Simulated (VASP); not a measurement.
Crystal: Pd3Au.

```xyz
4
Lattice="3.9677 0.0000 0.0000 0.0000 3.9677 0.0000 0.0000 0.0000 3.9677" Properties=species:S:1:pos:R:3 pbc="T T T"
Pd    1.9838    1.9838    0.0000
Pd    1.9838    0.0000    1.9838
Pd    0.0000    1.9838    1.9838
Au    0.0000    0.0000    0.0000
```

The cell comes from a database or a generator and needn't be the stable form of this composition.

Base run:

- Program: VASP 6.6.1
- Functional: RPBE
- Potentials or basis: VASP PAW PBE potentials, release 64 (Pd, Au)
- Cutoff: 520 eV
- k mesh: 5 × 5 × 5
- Occupations: fermi-dirac, width 0.1 eV
- Spin: no spin polarisation

Its results: band gap on the k mesh none (metal or under the smearing width); pressure 8.0 GPa.

Problem. The run is repeated on the same cell with these changes: functional from RPBE to LDA; potentials or basis from VASP PAW PBE potentials, release 64 (Pd, Au) to VASP PAW LDA potentials, release 64 (Pd, Au). What comes out?

Solution. Band gap on the k mesh none (metal or under the smearing width); pressure -10.4 GPa.

Caveats: the PAW data sets were made with another functional, which shifts forces and pressure a little (some runs).

Wall times with 4 atoms in the input: LDA single point, 14 s; RPBE single point, 16 s. They ran on one MPI rank of AMD EPYC 7R13 (Zen 3). Launch command: `mpirun -np 1 vasp_std > vasp.out`. The times give a sense of scale, and aren't a controlled comparison. The hosts were shared with other jobs.
